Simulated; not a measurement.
Relaxed bulk PtSe$_{2}$:

```cif
data_structure
_symmetry_space_group_name_H-M 'P 1'
_symmetry_Int_Tables_number 1
_cell_length_a 3.7607
_cell_length_b 3.7607
_cell_length_c 4.8633
_cell_angle_alpha 90.000
_cell_angle_beta 90.000
_cell_angle_gamma 120.000
_cell_volume 59.57
loop_
_atom_site_label
_atom_site_type_symbol
_atom_site_fract_x
_atom_site_fract_y
_atom_site_fract_z
_atom_site_occupancy
Pt1 Pt 0.00000 0.00000 0.00000 1
Se1 Se 0.33333 0.66667 0.26068 1
Se2 Se 0.66667 0.33333 0.73932 1
```

Miller indices refer to the conventional cell of P-3m1 (No. 164), a = 3.761 Å, b = 3.761 Å, c = 4.863 Å, α = 90.00°, β = 90.00°, γ = 120.00°.

Consider the (100) slab of 10 planes, 9.8 Å thick with 15 Å of vacuum as cut; outer planes Pt (top) and Pt (bottom), all atoms relaxed.

Method: DFT PBEsol, scalar-relativistic, plane waves, PAW. Cutoff 420 eV; k points 9×7×1 on the computed 10-atom cell (Γ-centred); Gaussian smearing, width 0.10 eV; no spin polarisation. The cell repeats along c with a dipole correction in the vacuum.

The slab isn't stoichiometric (Pt2Se3), so its surface energy depends on the chemical potentials; it is given with the excess atoms taken from the element's standard state, a limit at which the compound may itself be unstable, so the figure can be too low. The work function read from the bulk's Fermi level differs by 0.35 eV, so the slab's middle doesn't match the bulk reference (too thin, or relaxed to another structure or magnetic state). The slab's middle planes relax by over 3 % too, so it holds no bulk-like region. Relaxation also shears the slab as a whole, so part of the moves and of the energy gained belongs to the bulk, not to the surface.

Problem. Predict the surface energy with the excess atoms taken from the elements.

Solution. 1.71 J/m².

Problem. Estimate the work function.

Solution. 4.82 eV.

Problem. The top two planes lie 1.086 Å apart in the bulk. How does relaxation change this?

Solution. The spacing becomes 0.624 Å (-42.5 %).

Spin-orbit coupling is left out, which matters for the bands of heavy elements.

Cost: 6 of the runs behind this took 1.6 s to 31 min of wall time each (median 75 s), on 1 to 4 threads of Arm Neoverse V2 or Intel Xeon at 2.5 GHz (Skylake/Cascade Lake), where recorded. Of these: PBEsol cell relaxation (3 atoms), 80 s on one thread; PBEsol single point (2 runs, 3 to 10 atoms), 71 s to 5.3 min each on one thread; PBEsol relaxation (10 atoms), 31 min on one thread. Launch command of the longest: `dft run input.yaml --threads 1 --pin off --max-ram 2560MiB --backend cpu --events-out ev --progress --plain --runs-dir out`. The times give a sense of scale, and aren't a controlled comparison. Some hosts were shared with other jobs. The program was a development build.
